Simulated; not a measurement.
**ZnO: random displacements**

These are results of DFT LDA, scalar-relativistic, plane waves, PAW, not measurements. Settings: plane waves to 420 eV, k-mesh 12×12×6 (Γ-centred), Gaussian smearing 0.05 eV. No spin polarisation. Energies are free energies at this smearing, counted from the undisturbed cell; pressure is positive in compression.

Zero of the scan (as given, not relaxed at this level):

```
Zn O
1.0
     3.24940    0.00000    0.00000
    -1.62470    2.81406    0.00000
     0.00000    0.00000    5.20380
Zn O
2 2
Direct
  0.33333 0.66667 0.00000
  0.66667 0.33333 0.50000
  0.33333 0.66667 0.38210
  0.66667 0.33333 0.88210
```

The atoms are displaced (Å, in the unstrained cell):

| atom | ux | uy | uz |
| --- | --- | --- | --- |
| Zn1 | -0.031 | -0.017 | -0.094 |
| Zn2 | 0.068 | 0.088 | 0.008 |
| O3 | 0.004 | 0.003 | 0.121 |
| O4 | -0.040 | -0.074 | -0.036 |

The cell is not strained.

Q: What are the energy change, the stress and the forces?

A: ΔE = 53.4 meV/atom; stress (xx, yy, zz, yz, xz, xy; compression positive) (-3.28, -4.53, -6.62, -1.97, -1.50, 1.86) GPa; gap on the mesh 0.64 eV.
| atom | Fx (eV/Å) | Fy | Fz |
| --- | --- | --- | --- |
| Zn1 | 0.01 | -0.44 | 0.77 |
| Zn2 | -0.80 | -0.71 | -0.29 |
| O3 | 0.72 | 0.60 | -1.20 |
| O4 | 0.06 | 0.54 | 0.72 |

Cost: 1 run of about 1.4 core-minutes, on Intel Xeon Processor @ 2.50GHz (Skylake/Cascade Lake) (shared hosts).